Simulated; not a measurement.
## MoSe₂: random displacements

These are results of DFT PBE+D3(BJ), scalar-relativistic, plane waves, PAW, not measurements. Cutoff 420 eV, Γ-centred 12×12×2 k-points, Gaussian smearing of 0.05 eV. No spin polarisation. Energies are free energies at this smearing, counted from the undisturbed cell; pressure is positive in compression.

Reference structure (relaxed at this level):

```yaml
crystal:
  lattice:
    - [3.27700, 0.00000, 0.00000]
    - [-1.63850, 2.83797, 0.00000]
    - [0.00000, 0.00000, 12.73390]
  atoms:
    - { symbol: Mo, position: [0.66667, 0.33333, 0.25004] }
    - { symbol: Mo, position: [0.33333, 0.66667, 0.74996] }
    - { symbol: Se, position: [0.33333, 0.66667, 0.38150] }
    - { symbol: Se, position: [0.66667, 0.33333, 0.88143] }
    - { symbol: Se, position: [0.33333, 0.66667, 0.11857] }
    - { symbol: Se, position: [0.66667, 0.33333, 0.61850] }
```

The atoms are displaced (Å, in the unstrained cell):

```
atom ux uy uz
 Mo1  -0.047  -0.040  -0.059
 Mo2   0.009  -0.099   0.063
 Se3   0.023  -0.068  -0.003
 Se4   0.062   0.224   0.030
 Se5  -0.011  -0.038  -0.058
 Se6  -0.036   0.020   0.026
```

Strain (Voigt, engineering shear): (0.0364, -0.0164, 0.0466, -0.0760, -0.0382, 0.0028).

Problem. What are the energy change, the stress and the forces?

Solution. ΔE = 149.9 meV/atom; stress (xx, yy, zz, yz, xz, xy; compression positive) (-7.40, -2.92, -11.56, 4.45, 1.67, -0.35) GPa; gap on the mesh 0.71 eV.
```csv
atom,Fx (eV/Å),Fy,Fz
Mo1,0.61,0.30,0.81
Mo2,0.03,2.64,-0.75
Se3,-0.12,0.65,-1.74
Se4,0.02,-1.33,-0.65
Se5,-0.44,-0.95,1.00
Se6,-0.10,-1.31,1.33
```

Cost: 1 run of about 1.3 core-minutes, on Intel Xeon Processor @ 2.70GHz (shared hosts).